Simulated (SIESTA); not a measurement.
ZnNi under changes of volume

One of the cells (12.545 Å³/atom); the others are scaled copies at fixed shape and fractional positions:

```xyz
2
Lattice="2.9276 0.0000 0.0000 0.0000 2.9276 0.0000 0.0000 0.0000 2.9276" Properties=species:S:1:pos:R:3 pbc="T T T"
Zn    1.4638    1.4638    1.4638
Ni    0.0000    0.0000    0.0000
```

- Program: SIESTA 5.4.2
- Functional: PBE
- Potentials or basis: PseudoDojo 0.4 standard (PBE files)
- Basis: DZP (energy shift 0.002 Ry)
- Grid cutoff: 800 Ry
- Energy shift: 0.002 Ry
- k mesh: 9 × 9 × 9
- Occupations: fermi-dirac, width 0.05 eV
- Spin: collinear spin, ferromagnetic start
- Starting moments: [0.0, 1.0] μB

```csv
volume (Å³/atom),energy over the lowest point (meV/atom),pressure (GPa)
11.562,?,?
11.808,4.10,4.4
12.054,0.00,0.9
12.545,7.14,-5.3
12.791,17.21,-7.6
13.037,30.60,-9.9
```

Problem. What does the run at 11.562 Å³/atom give?

Solution. Energy over the lowest point 13.69 meV/atom; pressure 8.3 GPa.

Worked out: A Birch-Murnaghan fit of order 3 (a polynomial in V^(-2/3)) to the other rows has its minimum at 12.11 Å³/atom with B0 = V·E''(V) = 167 GPa and B' = 6.2. It gives 14.49 meV/atom at 11.562 Å³/atom, against the run's 13.69, and -dE/dV = 9.0 GPa, against 8.3.

Energies are extrapolated to zero smearing.

Caveats: semicore shells carry a single zeta, which can move pressures by several GPa and volumes by a few percent; the basis of atomic orbitals isn't converged, which shifts pressures, moduli and gaps.

Run times: 6 timed runs behind this (PBE single point; inputs of 2 atoms) needed 1.7 to 2.5 min of wall time each (median 1.9 min), on one thread of Arm Neoverse V1. Launch command of the longest: `siesta < ZnNi.fdf > ZnNi.out 2>&1`. The hosts were shared with other jobs, which can slow a run.
